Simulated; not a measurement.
How the functional changes CrAgO₂ (COD cell start)

**Experimental background.**

From “Magneto-elastic coupling and unconventional magnetic ordering in triangular multiferroic AgCrS2”, 2010, arxiv:1009.2616, for a bulk crystal of CrAgO2: lattice constant a 2.9843 ± 0.0004 Å.

How close the calculation comes is told at the end.

The compound was started in one structure type and brought to zero pressure at each level (plane-wave PAW code unnamed, Gaussian smearing of 0.05 eV, scalar-relativistic unless SOC, spin–orbit coupling, is named). PBE+U (3.7 eV): U_eff = 3.7 eV on Cr 3d.

The start was a cell as deposited in COD.

The cell at PBE+U (3.7 eV) (neighbours within 15 % of each site's shortest distance, so a longer bond may be listed from one end only): It takes space group R-3m (No. 166, trigonal). Conventional cell: a = 3.051 Å, b = 3.051 Å, c = 18.600 Å, α = 90.00°, β = 90.00°, γ = 120.00°. Cr (site symmetry -3m) is surrounded by 6 O at 2.02 Å. Around Ag (site symmetry -3m) lie 2 O at 2.11 Å. O (site symmetry 3m) has 3 Cr at 2.02 Å and 1 Ag at 2.11 Å as nearest neighbours.

```csv
level,cutoff (eV),k-mesh,final group,a (Å),c (Å),V (Å³/atom),gap (eV),B0 (GPa),E_f (eV/atom),largest moment (μB),moments
PBE+U (3.7 eV)†,420,10×10×10,R-3m,3.051,18.600,12.50,1.66,137,–,2.53,parallel
```

Q: Estimate the row for r²SCAN (500 eV, 14×14×14 mesh).

A: final group R-3m, a (Å) 2.990, c (Å) 18.556, V (Å³/atom) 11.97, gap (eV) 1.24, B0 (GPa) 160, E_f (eV/atom) -1.67, largest moment (μB) 2.44, moments parallel.

Volumes against r²SCAN: PBE+U (3.7 eV) +4.4 %. The row with U is PBE-based, so its shift against another functional mixes the two effects.

Measured a = 2.9843 Å (quoted in “Magneto-elastic coupling and unconventional magnetic ordering in triangular multiferroic AgCrS2”, 2010, arxiv:1009.2616); the levels miss it by +2.2 % (PBE+U (3.7 eV)), +0.2 % (r²SCAN). r²SCAN comes closest. The calculated cells are static, while the measured one holds zero-point and thermal expansion, usually some tenths of a per cent in a lattice constant.

† A lower electronic state or magnetic order may exist, which would shift these entries. The magnetic order is the one that the runs kept or chose among a few; it needn't be the lowest. The PAW datasets are PBE ones. The gaps are differences of one-electron levels. E_f is the formation energy from the elements run alike, at 0 K, without zero-point energy or any correction for the binding of gas molecules; it is good to about 0.01 eV/atom as a calculation.

All runs used the PAW datasets of the set soft_2.

Run times: 14 of the runs behind this (inputs of 4 atoms) took 27 s to 2.2 min of wall time each (median 35 s), on 4 threads of Arm Neoverse V1 or Intel Xeon Platinum 8375C (Ice Lake). Among them: PBE+U fixed-volume relaxation (7 runs), 28 to 35 s each; r2SCAN fixed-volume relaxation (5 runs), 84 s to 2.2 min each. Launch command: `dft run input.yaml --threads 4 --pin off --max-ram 7168MiB --backend cpu --events-out ev --progress --plain --runs-dir out`. Each time covers all that its run computed. The hosts were shared with other jobs. The program was a development build.
